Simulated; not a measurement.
# Where the states of LiPt$_{2}$ lie

Space group Fd-3m:1 (No. 227). a = 7.600 Å, b = 7.600 Å, c = 7.600 Å, α = 90.00°, β = 90.00°, γ = 90.00°
| atom | site | symmetry | x | y | z |
| --- | --- | --- | --- | --- | --- |
| Li | 8a | -43m | 0.5000 | 0.0000 | 0.5000 |
| Pt | 16d | .-3m | 0.1250 | 0.6250 | 0.1250 |

The runs use the primitive cell with vectors (0.000, 3.800, 3.800), (3.800, 0.000, 3.800), (3.800, 3.800, 0.000) Å, to which the k mesh refers.

The cell comes from COD entry 4123950, which wasn't checked; take it as a given geometry.

No spin–orbit coupling, which matters for the heavy atoms here.

These are results of an electronic-structure code, DFT, PBE, all-electron LAPW, scalar-relativistic, not measurements.

Numerical set-up: a Γ-centred 7×7×7 k mesh, Fermi–Dirac smearing of 0.05 eV, basis error target 1 meV/atom, no spin polarisation.

(1) Which of the resolved shells contributes most within 0.3 eV of the Fermi level?

(2) Where is the centre of the filled Pt 5d states between -14 eV and the top of the filled states?

(3) Tabulate the density of states.

## Answers

(1) Pt 5d, with 90 % of all states there; Pt 6s follows with 6 %.

(2) -2.49 eV from the Fermi level.

(3) States per eV and cell, averaged over 0.4 eV, from -8.2 to 6.8 eV, with energies (bin centres) from the Fermi level; empty bins are left out. The partial columns, the largest 4 alone, are projections on Löwdin-orthogonalised atomic shells (those that the program's projection atoms carry: the occupied ones and, for some elements, an empty d or f shell; other empty shells have no column), summed over atoms of an element. Weights on diffuse s and p shells depend on that basis and aren't pure angular character.
```csv
E (eV),total,Pt 5d,Pt 6s,Li 2s,Pt 5p
-8.1,0.07,0.03,0.03,0.01,0.00
-7.7,0.43,0.17,0.22,0.04,0.00
-7.3,0.81,0.33,0.41,0.05,0.00
-6.9,1.44,0.62,0.75,0.04,0.01
-6.5,1.29,0.57,0.67,0.02,0.01
-6.1,0.95,0.44,0.48,0.01,0.01
-5.7,0.02,0.01,0.01,0.00,0.00
-5.3,0.98,0.58,0.38,0.01,0.01
-4.9,5.20,4.04,1.01,0.11,0.01
-4.5,5.39,4.56,0.60,0.20,0.01
-4.1,7.34,6.35,0.71,0.23,0.01
-3.7,7.82,6.66,0.85,0.23,0.02
-3.3,10.02,8.88,0.64,0.41,0.02
-2.9,8.53,7.47,0.65,0.25,0.02
-2.5,7.21,6.31,0.51,0.22,0.01
-2.1,7.37,6.24,0.78,0.15,0.01
-1.7,7.30,6.48,0.57,0.09,0.01
-1.3,8.43,7.52,0.60,0.14,0.01
-0.9,13.43,12.69,0.53,0.05,0.01
-0.5,8.20,7.52,0.53,0.02,0.01
-0.1,2.80,2.54,0.16,0.01,0.00
0.3,1.95,1.67,0.13,0.02,0.00
0.7,2.42,1.84,0.23,0.16,0.00
1.1,2.82,1.82,0.37,0.41,0.00
1.5,2.23,0.82,0.47,0.57,0.00
1.9,1.58,0.38,0.27,0.50,0.00
2.3,1.66,0.33,0.21,0.58,0.00
2.7,2.76,0.50,0.32,0.50,0.00
3.1,2.38,0.46,0.37,0.16,0.00
3.5,1.62,0.27,0.20,0.12,0.00
3.9,1.32,0.15,0.13,0.16,0.00
4.3,0.98,0.10,0.13,0.11,0.00
4.7,1.00,0.10,0.16,0.08,0.00
5.1,1.76,0.17,0.34,0.09,0.00
5.5,1.32,0.10,0.21,0.09,0.00
5.9,1.21,0.10,0.29,0.13,0.00
6.3,1.59,0.12,0.51,0.19,0.00
6.7,2.57,0.16,0.83,0.30,0.00
```

Time and hardware: the run behind this (6 atoms in its input) took 2.3 min of wall time on 2 threads (processor not recorded). The program was a development build.
